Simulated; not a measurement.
# MgSe: a run for elastic constants

The task is a run for elastic constants on MgSe. The structure is shown as the input types it.

The COD entry's cell or inner coordinates are ideal or old and differ from later refinements, so a difference from it is no clean test against experiment.

Computed with an electronic-structure code (DFT, r2SCAN, PAW with the program's default frozen-core files, scalar-relativistic; elastic constants from stresses of strained cells, unless a step's input says otherwise).

2 further runs of the same task are left out: 1 that didn't finish, 1 set aside as unsound or not needed.

### 1 The structure to begin with

It takes space group Fm-3m (No. 225, cubic). Conventional cell: a = 5.472 Å, b = 5.472 Å, c = 5.472 Å, α = 90.00°, β = 90.00°, γ = 90.00°. Mg (site symmetry m-3m) is surrounded by 6 Se at 2.74 Å. Around Se (site symmetry m-3m) lie 6 Mg at 2.74 Å.

As a file:

```
CELL_PARAMETERS angstrom
0.00000 2.73610 2.73610
2.73610 0.00000 2.73610
2.73610 2.73610 0.00000
ATOMIC_POSITIONS crystal
Mg 0.00000 0.00000 0.00000
Se 0.50000 0.50000 0.50000
```

### 2 The calculation

The input, input.yaml:

```yaml
crystal:
  lattice:
    - [0.0, 2.7361030264, 2.7361030264]
    - [2.7361030264, 0.0, 2.7361030264]
    - [2.7361030264, 2.7361030264, 0.0]
  atoms:
    - { symbol: Mg, position: [0.0, 0.0, 0.0] }
    - { symbol: Se, position: [0.5, 0.5, 0.5] }
kpoints:
  mp_grid: { grid: [8, 8, 8] }
scf:
  occupations: { method: fermi_dirac, width: 5.0 }
  max_iter: 100
hamiltonian:
  xc: r2scan
  pseudopotentials: { kind: paw }
elastic:
  mode: relaxed_ion
  stencil: two_point
  amplitude: 0.003
```

The run is started by

```
> dft run input.yaml --threads 1 --pin off --max-ram 2560MiB --backend cpu --events-out ev --progress --plain --runs-dir out
```

What happens when this is run?

The run converged and reported no error. It gives a pressure of 62 GPa, which is large; a structure far from rest gives such values too, whatever the setting.

In the input, scf.occupations.method is fermi_dirac; scf.occupations.width is 5.0. A smearing this wide moves electrons out of filled levels into empty ones. A Fermi-Dirac width of 5 eV is an electron temperature of 58000 K.

To check: delete scf.occupations.width (the default then holds) and set scf.occupations.method to fixed.

Run times: of two timed runs behind this (inputs of 2 atoms), the shorter took 33 s of wall time and the longer 1.9 min, on one thread of Intel Xeon Platinum 8488C (Sapphire Rapids). Among them: r2SCAN elastic-constant run, 33 s. The hosts were shared, and the program was a development build.
